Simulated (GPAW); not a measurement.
Wanted: an ASE script for a GPAW 26.7.0 run.

```
Task                : relaxation of cell and atoms
Functional          : PBEsol
Dispersion          : D3(BJ)+ATM
Potentials or basis : PAW data sets generated in the run's folder for this functional
Cutoff              : 600 eV
Basis               : pw
k mesh              : 5 × 5 × 4
Occupations         : fermi-dirac, width 0.05 eV
Spin                : no spin polarisation
Maxiter             : 150
Optimizer           : BFGS
Fmax                : 0.02 eV/Å
Max steps           : 60
Convergence         : density=1e-05 forces=0.0001
```

Crystal: TiSe.

```
Se Ti
1.0
     4.17836    0.00000    0.00000
     0.00000    4.17836    0.00000
     0.00000    0.00000    5.98442
Se Ti
2 2
Direct
  0.00000 0.50000 0.76056
  0.50000 0.00000 0.23944
  0.00000 0.00000 0.00000
  0.50000 0.50000 0.00000
```

The cell comes from a database or a generator and needn't be the stable form of this composition.

The input as run:

run.py

```python
from ase import Atoms
from ase.calculators.mixing import SumCalculator
from ase.filters import FrechetCellFilter
from ase.io import write
from ase.optimize import BFGS
from dftd3.ase import DFTD3
from gpaw import GPAW, PW, setup_paths

setup_paths.insert(0, '.')

atoms = Atoms(['Se', 'Se', 'Ti', 'Ti'],
              cell=[[4.178357, 0.0, 0.0],
                    [0.0, 4.178357, 0.0],
                    [0.0, 0.0, 5.984423]],
              scaled_positions=[[0.0, 0.5, 0.760556],
                                [0.5, 0.0, 0.239444],
                                [0.0, 0.0, 0.0],
                                [0.5, 0.5, 0.0]],
              pbc=True)

calc = GPAW(mode=PW(600),
            xc='PBEsol',
            kpts={'size': (5, 5, 4), 'gamma': True},
            occupations={'name': 'fermi-dirac', 'width': 0.05},
            nbands=34,
            convergence={'density': 1e-05, 'forces': 0.0001},
            maxiter=150,
            txt='gpaw.txt')
atoms.calc = SumCalculator([calc, DFTD3(damping='d3bj', params_tweaks=dict(method='pbesol', atm=True))])
opt = BFGS(FrechetCellFilter(atoms), trajectory='relax.traj', logfile='-')
done = opt.run(fmax=0.02, steps=60)
calc.write('gs.gpw')
write('result.traj', atoms)
print('Converged:', done)
print('Cell:', atoms.cell.cellpar().round(4))
print('Volume:', round(atoms.get_volume(), 4))
print(atoms.get_scaled_positions().round(5))
```

Potentials or basis: PAW data sets generated in the run's folder for this functional, pw.

Command:

```console
$ gpaw-setup -f PBEsol Se Ti
$ OMP_NUM_THREADS=1 python run.py
```

Results of the run:

* Relaxed volume: 19.81 Å³/atom
* Relaxed cell: a = 4.086 Å, b = 4.086 Å, c = 4.746 Å, α = 90.00°, β = 90.00°, γ = 90.00°
* Space group after relaxing (to 0.05 Å): P4/nmm (No. 129)
* Energy gained by relaxing: 88.2 meV/atom
* Ionic steps: 12
* Pressure after relaxing: -0.1 GPa
* Largest force after relaxing: 0.022 eV/Å
* Band gap on the k mesh: none (metal or under the smearing width)
* Dispersion energy per atom: -0.418 eV

Caveat: the real-space grid changes only in steps as the cell moves; the volume moved by over 15 % at a fixed basis, so the end points are rough.

Run time: 2.8 min on 1 thread of AMD EPYC 9R45 96-Core Processor (Zen 5), with other jobs on the host, peak memory 0.3 GiB.
